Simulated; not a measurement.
AlTlF₄ (started from an entry of an open crystallographic database), relaxed with r2SCAN+rVV10, was run in a plane-wave code under altered settings. All numbers are computed, without spin polarisation but where a row says otherwise.

```
Al Tl F
1.0
     3.63157    0.00000    0.00000
     0.00000    3.63157    0.00000
     0.00000    0.00000    6.24688
Al Tl F
1 1 4
Direct
  0.00000 0.00000 0.00000
  0.50000 0.50000 0.50000
  0.50000 0.00000 0.00000
  0.00000 0.50000 0.00000
  0.00000 0.00000 0.28314
  0.00000 0.00000 0.71686
```

The base run's other keys:
```yaml
kpoints:
  mp_grid: { grid: [4, 4, 2] }
hamiltonian:
  xc: hse06
scf:
  occupations: { method: fixed }
  n_extra_bands: 5
```

It takes 13 iterations with 1573 plane waves at 420 eV and 12 k points, and leaves a mean stress of +2.71 GPa. The gap over this mesh is 5.466 eV. It ran on 4 threads of Arm Neoverse N1, on a shared host.

Outcomes, with energy and stress as changes against the base:
```tsv
setting	outcome	ΔF (meV/atom)	Δ mean stress (GPa)	gap on the mesh (eV)	iterations	wall time
PBE hybrid, exx coeff 0.2, omega 0.1 1/Å	converged	–	+0.5	5.511	13	18 s
PBE hybrid, exx coeff 0.3, omega 0.5 1/Å	converged	–	-0.3	5.042	13	20 s
scf.mixing.ndim: 2	converged	0.0	0.0	5.466	15	19 s
```
A dash marks a value that wasn't obtained or can't be compared. Stress is positive in compression. The base took 19 s. The base's mesh is coarse for a hybrid, so its own values aren't converged.

- PBE hybrid, exx coeff 0.2, omega 0.1 1/Å. That is 20 % exact exchange, screened with ω = 0.1 1/Å, against HSE06's 25 % screened at 0.208 1/Å. The mean stress moves by +0.5 GPa and the gap on the mesh by +0.045 eV (to 5.511). Totals of different functionals aren't comparable. The program warns that on this mesh the truncation of the exchange isn't bounded, so part of the change can be an error of the mesh.
- PBE hybrid, exx coeff 0.3, omega 0.5 1/Å. That is 30 % exact exchange, screened with ω = 0.5 1/Å, against HSE06's 25 % screened at 0.208 1/Å. The mean stress moves by -0.3 GPa and the gap on the mesh by -0.424 eV (to 5.042). Totals of different functionals aren't comparable.

Within 1 meV an atom, 0.1 GPa and 0.005 eV of the base stay: scf.mixing.ndim: 2.

Spin-orbit coupling is left out, which matters wherever the heavy atoms make up the band edges.

The program warns that its thresholds are loose for a hybrid's stress.

The meshes of the hybrids are coarse, so their gaps aren't converged to the digits shown.
